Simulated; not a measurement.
Sc$_{2}$Si$_{2}$O$_{7}$ in the program, relaxation

The input file (plane waves):

```yaml
crystal:
  lattice:
    - [3.252084, 4.253488, 0.0]
    - [3.252084, -4.253488, 0.0]
    - [1.067576, 0.0, -4.576793]
  atoms:
    - { symbol: Sc, position: [0.3, 0.7, 0.5] }
    - { symbol: Sc, position: [0.7, 0.3, 0.5] }
    - { symbol: Si, position: [0.222, 0.222, 0.064] }
    - { symbol: Si, position: [0.778, 0.778, 0.936] }
    - { symbol: O, position: [0.0, 0.0, 0.0] }
    - { symbol: O, position: [0.403, 0.403, 0.767] }
    - { symbol: O, position: [0.597, 0.597, 0.233] }
    - { symbol: O, position: [0.4, 0.1, 0.269] }
    - { symbol: O, position: [0.9, 0.6, 0.731] }
    - { symbol: O, position: [0.6, 0.9, 0.731] }
    - { symbol: O, position: [0.1, 0.4, 0.269] }
  symmetry: { tolerance: 0.0003 }
kpoints:
  mp_grid: { grid: [4, 4, 4], shift: [0, 0, 0] }
magnetization:
  spin_polarized: false
scf:
  occupations: { method: fermi_dirac, width: 0.0156 }
  lower_state_search: "off"
hamiltonian:
  pseudopotentials: { kind: paw }
  xc: pbe
basis:
  ecutwfc: 420
  fft_grid_basis: typed
relax:
  max_steps: 80
  cell: { p_target: 0.0 }
output:
  forces: true
  stress: true
  eigenvalues: true
  populations: true
  elf: true
  write_potential: true
  volumetric_format: npy
  dos:
    e_range: [-12, 8]
    de: 0.05
    projected: { site_lists: { O: [O], Sc: [Sc], Si: [Si] } }
  write_density: true
  bader: false
checkpoint:
  read: saved_state
```

The command:

```bash
dft run input.yaml --threads 2 --pin off --max-ram 3584MiB --backend cpu --events-out ev --progress --plain --runs-dir out
```

Origin of the cell: a database entry, scaled a little.

The saved state is a converged single point of the same cell.

Steps («new basis» is an SCF on plane waves selected anew at the same cell):

| step | ΔF (meV/atom) | max force component (eV/Å) | P (GPa) | volume (Å³) | SCF iterations | step was |
| --- | --- | --- | --- | --- | --- | --- |
| 1 | 0.0 | 4.175 | 7.10 | 126.62 | 5 | accepted |
| 2 | -59.2 | 2.116 | 3.51 | 128.26 | 8 | accepted |
| 3 | -86.5 | 1.312 | 1.66 | 128.93 | 7 | accepted |
| 4 | -96.4 | 0.152 | 0.09 | 129.38 | 7 | accepted |
| 5 | -96.6 | 0.016 | -0.04 | 129.54 | 5 | accepted |
| 6 | -96.6 | 0.005 | 0.00 | 129.47 | 5 | accepted |
| 7 | -97.8 | 0.005 | 0.18 | 129.47 | 7 | new basis |
| 8 | -97.7 | 0.002 | 0.01 | 129.60 | 5 | accepted |
| 9 | -97.8 | 0.002 | 0.02 | 129.60 | 6 | new basis |

The starting structure.

Space group C2/m (No. 12); the run's cell has a = 5.354 Å, b = 5.354 Å, c = 4.700 Å, α = 82.07°, β = 82.07°, γ = 105.20°. Shortest distances: O–Si 1.54 Å, O–Sc 2.12 Å, O–O 2.54 Å, Si–Si 3.08 Å, Sc–Si 3.32 Å, Sc–Sc 3.36 Å.

The relaxed structure.

Space group C2/m (No. 12); the run's cell has a = 5.396 Å, b = 5.396 Å, c = 4.733 Å, α = 82.20°, β = 82.20°, γ = 105.25°. Shortest distances: O–Si 1.62 Å, O–Sc 2.10 Å, O–O 2.56 Å, Si–Si 3.25 Å, Sc–Sc 3.25 Å, Sc–Si 3.34 Å.

```
CELL_PARAMETERS angstrom
3.27558 4.28847 0.00584
3.27558 -4.28847 0.00584
1.06708 0.00000 -4.61118
ATOMIC_POSITIONS crystal
Sc 0.31030 0.68970 0.50000
Sc 0.68970 0.31030 0.50000
Si 0.22380 0.22380 0.09345
Si 0.77620 0.77620 0.90655
O 0.00000 0.00000 0.00000
O 0.39471 0.39471 0.78005
O 0.60529 0.60529 0.21995
O 0.39245 0.07720 0.28854
O 0.92280 0.60755 0.71146
O 0.60755 0.92280 0.71146
O 0.07720 0.39245 0.28854
```

```yaml
Free_energy_lowered_by: 97.8 meV/atom
Volume_change: 2.36 %
Final_pressure: 0.02 GPa
Relaxation_steps_listed: 9
Formation_energy_elements_under_the_same_functional_gases_as_molecules_uncorrected: -3.152 eV/atom
```

Caveats: the database entry stands far from equilibrium and may be faulty; the relaxation held the start's symmetry, so the end may be a saddle point.

It ran for 55 s on 2 threads of Arm Neoverse V1, with other jobs on the host, peak memory 0.47 GiB, from a saved density.
